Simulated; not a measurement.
## Field gradients at the nuclei in LiH₂ClO

The cell is a computed structure from the Materials Project (it need not be an observed phase).

```cif
data_structure
_symmetry_space_group_name_H-M 'P 1'
_symmetry_Int_Tables_number 1
_cell_length_a 5.4866
_cell_length_b 5.4866
_cell_length_c 7.7083
_cell_angle_alpha 90.000
_cell_angle_beta 90.000
_cell_angle_gamma 91.315
_cell_volume 231.98
loop_
_atom_site_label
_atom_site_type_symbol
_atom_site_fract_x
_atom_site_fract_y
_atom_site_fract_z
_atom_site_occupancy
Li1 Li 0.50000 0.50000 0.00000 1
Li2 Li 0.50000 0.50000 0.50000 1
Li3 Li 0.82027 0.17973 0.75000 1
Li4 Li 0.17973 0.82027 0.25000 1
H5 H 0.71082 0.08780 0.06974 1
H6 H 0.71082 0.08780 0.43026 1
H7 H 0.08780 0.71082 0.56974 1
H8 H 0.08780 0.71082 0.93026 1
H9 H 0.91220 0.28918 0.06974 1
H10 H 0.28918 0.91220 0.56974 1
H11 H 0.91220 0.28918 0.43026 1
H12 H 0.28918 0.91220 0.93026 1
Cl13 Cl 0.22661 0.28591 0.25000 1
Cl14 Cl 0.28591 0.22661 0.75000 1
Cl15 Cl 0.77339 0.71409 0.75000 1
Cl16 Cl 0.71409 0.77339 0.25000 1
O17 O 0.23901 0.76099 0.50632 1
O18 O 0.76099 0.23901 0.00632 1
O19 O 0.76099 0.23901 0.49368 1
O20 O 0.23901 0.76099 0.99368 1
```

Atom numbers follow the list; atoms alike are taken as one site, whose name carries the number of the first.

Level of theory: DFT, r2SCAN, plane waves and PAW, scalar-relativistic, 500 eV cutoff, Γ-centred 4×4×3 k-points, Fermi–Dirac smearing 0.02 eV.

V_zz is the principal component of the electric field gradient with the largest magnitude, η = (V_xx − V_yy)/V_zz and C_Q = eQV_zz/h.

⁷Li: I = 3/2, Q = -40.10 mb; 2H: I = 1, Q = 2.858 mb; ³⁷Cl: I = 3/2, Q = -63.93 mb; 17O: I = 5/2, Q = -25.58 mb. Nuclear quadrupole moments: year-2017 set (Pyykkö).

```json
{"site": "Li1", "atoms (order as listed)": "1, 2", "first shell": "2 O at 2.05 Å, 4 Cl at 2.69 Å", "V_zz (10²¹ V/m²)": "-0.21", "η": "0.08", "C_Q (MHz)": "0.206"}
{"site": "Li3", "atoms (order as listed)": "3, 4", "first shell": "2 O at 2.03 Å, 4 Cl at 2.56–2.95 Å; also 2 Li at 3.17 Å", "V_zz (10²¹ V/m²)": "-0.22", "η": "0.06", "C_Q (MHz)": "0.209"}
{"site": "H", "atoms (order as listed)": "5, 6, 7, 8, 9, 10, …", "first shell": "1 O at 1.00 Å; also 1 Cl at 2.22 Å", "V_zz (10²¹ V/m²)": "3.16", "η": "0.14", "C_Q (MHz)": "0.218"}
{"site": "Cl", "atoms (order as listed)": "13, 14, 15, 16", "first shell": "4 Li at 2.56–2.95 Å; also 2 H at 2.22 Å", "V_zz (10²¹ V/m²)": "-0.67", "η": "0.98", "C_Q (MHz)": "1.03"}
{"site": "O", "atoms (order as listed)": "17, 18, 19, 20", "first shell": "2 H at 1.00 Å, 2 Li at 2.03–2.05 Å", "V_zz (10²¹ V/m²)": "-13.99", "η": "0.74", "C_Q (MHz)": "8.65"}
```

At H V_zz points along its bond to O (within 3°).

The largest force is 0.8 eV/Å, so the atoms aren't at the calculated equilibrium and relaxing them would move these values. With these PAW files V_zz is typically within 2 to 3 % of all-electron values, but misses above 10 % occur on Li. The lattice is static: at room temperature water may turn and average the couplings of its hydrogen. Where η is near 1 the sign of V_zz means little.

Timing: the run behind this (20 atoms in its input) took 31 s (wall time) on one thread of Arm Neoverse V2. The command was `dft run input.yaml --threads 1 --pin off --max-ram 2560MiB --backend cpu --events-out ev --progress --plain --runs-dir out`. The host was shared, so the time is rough. The program was a development build.
